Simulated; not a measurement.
LuSi2Rh2:

```
Lu Rh Si
1.0
    -2.00250    2.00250    4.91500
     2.00250   -2.00250    4.91500
     2.00250    2.00250   -4.91500
Lu Rh Si
1 2 2
Direct
  0.00000 0.00000 0.00000
  0.25000 0.75000 0.50000
  0.75000 0.25000 0.50000
  0.63800 0.63800 0.00000
  0.36200 0.36200 0.00000
```

Base run:

| Item | Value |
| --- | --- |
| Program | unnamed code |
| Functional | r2SCAN |
| Potentials or basis | built-in PAW |
| Cutoff | 500 eV (not typed: the program's choice for these potentials) |
| k mesh | 9 × 9 × 9 |
| Occupations | fermi-dirac, width 0.05 eV |
| Spin | no spin polarisation |

Its results: band gap on the k mesh none (metal or under the smearing width); pressure 8.7 GPa; largest force 3.258 eV/Å.

The run is repeated on the same cell with these changes: functional from r2SCAN to PBEsol; cutoff from 500 eV (not typed: the program's choice for these potentials) to 420 eV (not typed: the program's choice for these potentials). What comes out?

Band gap on the k mesh none (metal or under the smearing width); pressure 6.3 GPa; largest force 3.192 eV/Å.

Caveats: spin-orbit coupling is left out, which moves the levels of the heavy elements; the PAW data sets come from PBE, with cores solved anew for the run's functional, which leaves a small shift of forces and pressure; forces of over 1 eV/Å show positions far from the minimum, so gaps and moduli don't describe the material at rest.

Wall times with 5 atoms in the input: PBEsol band structure, 30 s; r2SCAN band structure, 89 s. They ran on one thread of Intel Xeon at 2.3 GHz. Launch command: `dft run input.yaml --threads 1 --pin off --max-ram 3584MiB --backend cpu --events-out ev --progress --plain --runs-dir out`. Each time covers all that its run computed. The hosts were shared with other jobs. The program was a development build.
